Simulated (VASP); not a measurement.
Set up this calculation in VASP 6.6.1, as the native input.

```yaml
Task: band structure
Functional: TB-mBJ
Potentials_or_basis: VASP PAW PBE potentials, release 64 (Ca_sv, S)
Cutoff: 520 eV
k_mesh: 8 × 8 × 8
Occupations: gaussian, width 0.02 eV
Spin: no spin polarisation
Ladder: gaps
Further_INCAR_settings: ALGO = Normal; EDIFF = 1e-06
```

Crystal: CaS (Oldhamite).

```
CELL_PARAMETERS angstrom
0.00000 2.84300 2.84300
2.84300 0.00000 2.84300
2.84300 2.84300 0.00000
ATOMIC_POSITIONS crystal
Ca 0.00000 0.00000 0.00000
S 0.50000 0.50000 0.50000
```

One way to write it, as run:

POSCAR

```
CaS
1.0
    0.0000000000      2.8430000000      2.8430000000
    2.8430000000      0.0000000000      2.8430000000
    2.8430000000      2.8430000000      0.0000000000
Ca S
1 1
Direct
    0.0000000000      0.0000000000      0.0000000000
    0.5000000000      0.5000000000      0.5000000000
```

INCAR.step1

```
SYSTEM = CaS
PREC = Accurate
ENCUT = 520
EDIFF = 1E-5
ISMEAR = 0
SIGMA = 0.02
LREAL = .FALSE.
LASPH = .TRUE.
NELM = 80
ALGO = Normal
ISIF = 2
LWAVE = .TRUE.
LCHARG = .FALSE.
GGA = PE
```

INCAR.step2

```
SYSTEM = CaS
PREC = Accurate
ENCUT = 520
EDIFF = 1E-6
ISMEAR = 0
SIGMA = 0.02
LREAL = .FALSE.
LASPH = .TRUE.
NELM = 80
ALGO = Normal
ISIF = 2
LWAVE = .FALSE.
LCHARG = .FALSE.
METAGGA = MBJ
ISTART = 1
```

KPOINTS

```
Automatic mesh
0
G
  8 8 8
  0 0 0
```

KPOINTS_OPT

```
path GXWKGLUWLK,UX
15
line-mode
reciprocal
 0.0000000000  0.0000000000  0.0000000000  G
 0.5000000000  0.0000000000  0.5000000000  X

 0.5000000000  0.0000000000  0.5000000000  X
 0.5000000000  0.2500000000  0.7500000000  W

 0.5000000000  0.2500000000  0.7500000000  W
 0.3750000000  0.3750000000  0.7500000000  K

 0.3750000000  0.3750000000  0.7500000000  K
 0.0000000000  0.0000000000  0.0000000000  G

 0.0000000000  0.0000000000  0.0000000000  G
 0.5000000000  0.5000000000  0.5000000000  L

 0.5000000000  0.5000000000  0.5000000000  L
 0.6250000000  0.2500000000  0.6250000000  U

 0.6250000000  0.2500000000  0.6250000000  U
 0.5000000000  0.2500000000  0.7500000000  W

 0.5000000000  0.2500000000  0.7500000000  W
 0.5000000000  0.5000000000  0.5000000000  L

 0.5000000000  0.5000000000  0.5000000000  L
 0.3750000000  0.3750000000  0.7500000000  K

 0.6250000000  0.2500000000  0.6250000000  U
 0.5000000000  0.0000000000  0.5000000000  X
```

Potentials or basis: VASP PAW PBE potentials, release 64 (Ca_sv, S).

Run with:

```sh
$ cat potpaw_PBE.64/Ca_sv/POTCAR potpaw_PBE.64/S/POTCAR > POTCAR
$ cp INCAR.step1 INCAR
$ mpirun -np 1 vasp_std > vasp.out
$ cp INCAR.step2 INCAR
$ mpirun -np 1 vasp_std > vasp.out
```

Results of the run:

```
Band gap on the k mesh  : 3.42 eV, indirect (least direct gap 4.13 eV)
Band gap along the path : 3.42 eV, indirect (least direct gap 4.13 eV)
```

Wall time 58 s on 1 thread of Intel(R) Xeon(R) 6975P-C (Granite Rapids), with other jobs on the host, peak memory 0.19 GiB.
